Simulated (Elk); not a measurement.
**Moving the functional in CdS**

The structure is cubic, space group F-43m (No. 216). The conventional cell has a = 5.833 Å, b = 5.833 Å, c = 5.833 Å, α = 90.00°, β = 90.00°, γ = 90.00°. Around Cd (site symmetry -43m) lie 4 S at 2.53 Å. S (site symmetry -43m) is surrounded by 4 Cd at 2.53 Å.

Kept alike: task band structure; k mesh 8 × 8 × 8; occupations fermi-dirac, width 0.05 eV; no spin polarisation. Program: Elk, all-electron APW+lo. The mesh is that of the run's cell of 2 atoms. No spin-orbit coupling.

| functional | band gap (eV) |
| --- | --- |
| LDA | 0.862 |
| PBEsol | 0.998 |
| TB-mBJ | 2.698 |

Gaps are the smaller of the mesh's and the band path's.

The band gap runs from 0.862 (LDA) to 2.698 eV (TB-mBJ).

Time and hardware: 3 timed runs behind this (inputs of 2 atoms) took 17 to 74 s of wall time each, on 4 threads of Arm Neoverse V1. The hosts were shared with other jobs.
